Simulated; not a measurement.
Crystal: MnBr2.

```xyz
3
Lattice="3.8200 0.0000 0.0000 -1.9100 3.3082 0.0000 0.0000 0.0000 6.1900" Properties=species:S:1:pos:R:3 pbc="T T T"
Br    1.9100    1.1027    4.6425
Br    0.0000    2.2055    1.5475
Mn    0.0000    0.0000    0.0000
```

Base run:

| Property | Result |
| --- | --- |
| Program | unnamed code |
| Functional | r2SCAN |
| Potentials or basis | built-in PAW |
| Cutoff | 500 eV (not typed: the program's choice for these potentials) |
| k mesh | 8 × 8 × 5 |
| Occupations | fermi-dirac, width 0.05 eV |
| Spin | collinear spin, ferromagnetic start |
| Starting moments | [0.0, 0.0, 4.0] μB |

Its results: band gap on the k mesh 2.52 eV, indirect (least direct gap 2.60 eV); pressure 0.6 GPa; net moment 5.00 μB per cell; site moments Br +0.09; Mn +4.52 μB; largest force 0.236 eV/Å.

The run is repeated on the same cell with these changes: functional from r2SCAN to PBEsol; cutoff from 500 eV (not typed: the program's choice for these potentials) to 420 eV (not typed: the program's choice for these potentials). What comes out?

Band gap on the k mesh 1.36 eV, indirect (least direct gap 1.43 eV); pressure -1.4 GPa; net moment 5.00 μB per cell; site moments Br +0.11; Mn +4.42 μB; largest force 0.399 eV/Å.

r2SCAN gives the wider gap, since meta-GGAs in the generalised Kohn-Sham scheme recover part of the derivative discontinuity.

Caveats: the cell's inner coordinates are idealised or old, which leaves forces on the atoms; the PAW data sets come from PBE, with cores solved anew for the run's functional, which leaves a small shift of forces and pressure; the magnetic or orbital state may not be the lowest (some runs); this functional lacks dispersion, which binds the layers, so the pressure and a relaxed spacing across them are unreliable (some runs).

Wall times with 3 atoms in the input: PBEsol band structure, 15 s; r2SCAN band structure, 51 s. They ran on 2 threads of AMD EPYC 7R43 (Zen 3). Launch command: `dft run input.yaml --threads 2 --pin off --max-ram 5632MiB --backend cpu --events-out ev --progress --plain --runs-dir out`. Each time covers all that its run computed. The hosts were shared, and the program was a development build.
